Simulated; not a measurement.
Density of states of BaSi$_{3}$Pt (I4mm, a = 4.440 Å, b = 4.440 Å, c = 10.086 Å, α = 90.00°, β = 90.00°, γ = 90.00°), in states per eV and primitive cell, averaged over bins of 0.4 eV. All numbers below come from DFT PBE, scalar-relativistic, plane waves, PAW.

Cutoff 420 eV; k points 12×12×12 on the computed 5-atom cell (Γ-centred); Gaussian smearing, width 0.10 eV; no spin polarisation.

The cell is relaxed at this level. The states (both spins) are summed by tetrahedra on a 18×18×18 mesh at the self-consistent density. Energies are bin centres; the table starts no lower than −8 eV and ends at 6 eV, or lower where the solved bands end.

It is a metal at this level.

| E − E_F (eV) | total | Si 3p | Pt 5d | Si 3s | Pt 6s |
| --- | --- | --- | --- | --- | --- |
| -7.85 | 1.43 | 0.29 | 0.18 | 0.79 | 0.07 |
| -7.45 | 1.56 | 0.32 | 0.22 | 0.81 | 0.11 |
| -7.05 | 1.67 | 0.32 | 0.31 | 0.85 | 0.10 |
| -6.65 | 1.52 | 0.32 | 0.26 | 0.75 | 0.10 |
| -6.25 | 1.24 | 0.24 | 0.26 | 0.62 | 0.05 |
| -5.85 | 0.65 | 0.20 | 0.14 | 0.22 | 0.06 |
| -5.45 | 0.65 | 0.35 | 0.12 | 0.03 | 0.11 |
| -5.05 | 2.95 | 1.24 | 1.41 | 0.10 | 0.11 |
| -4.65 | 6.61 | 2.07 | 4.13 | 0.14 | 0.06 |
| -4.25 | 4.58 | 1.03 | 3.26 | 0.06 | 0.08 |
| -3.85 | 3.82 | 0.83 | 2.59 | 0.06 | 0.16 |
| -3.45 | 3.75 | 0.75 | 2.59 | 0.16 | 0.10 |
| -3.05 | 3.75 | 0.94 | 2.28 | 0.29 | 0.07 |
| -2.65 | 3.15 | 1.15 | 1.44 | 0.31 | 0.06 |
| -2.25 | 2.93 | 1.65 | 0.84 | 0.18 | 0.05 |
| -1.85 | 3.02 | 1.79 | 0.71 | 0.21 | 0.05 |
| -1.45 | 2.55 | 1.59 | 0.40 | 0.23 | 0.04 |
| -1.05 | 2.90 | 1.79 | 0.41 | 0.31 | 0.03 |
| -0.65 | 2.14 | 1.32 | 0.30 | 0.20 | 0.02 |
| -0.25 | 1.69 | 1.03 | 0.22 | 0.17 | 0.02 |
| 0.15 | 1.70 | 1.05 | 0.22 | 0.15 | 0.02 |
| 0.55 | 1.43 | 0.87 | 0.15 | 0.16 | 0.01 |
| 0.95 | 0.94 | 0.54 | 0.08 | 0.10 | 0.02 |
| 1.35 | 1.30 | 0.67 | 0.07 | 0.11 | 0.06 |
| 1.75 | 1.83 | 0.76 | 0.12 | 0.21 | 0.13 |
| 2.15 | 2.80 | 1.10 | 0.24 | 0.43 | 0.15 |
| 2.55 | 3.42 | 1.47 | 0.25 | 0.41 | 0.12 |
| 2.95 | 3.66 | 1.68 | 0.21 | 0.33 | 0.09 |
| 3.35 | 3.74 | 1.70 | 0.17 | 0.34 | 0.10 |
| 3.75 | 3.84 | 1.69 | 0.14 | 0.27 | 0.11 |
| 4.15 | 2.93 | 1.05 | 0.09 | 0.14 | 0.10 |
| 4.55 | 3.28 | 0.98 | 0.08 | 0.13 | 0.13 |
| 4.95 | 3.57 | 0.92 | 0.07 | 0.11 | 0.13 |
| 5.35 | 3.05 | 0.75 | 0.05 | 0.08 | 0.07 |
| 5.75 | 3.03 | 0.54 | 0.04 | 0.07 | 0.05 |

The columns after the total are the main Löwdin projections on the occupied valence shells of the potentials; 3 others are left out. The rest of the total lies in those, in shells that are empty in the free atom, which aren't projected, and between the atoms.

Spin-orbit coupling is left out, which matters for the bands of heavy elements.

Whether BaSi3Pt exists in this form wasn't checked.

Cost: 1 run of about 4.1 core-minutes, on Arm Neoverse V2 (shared hosts).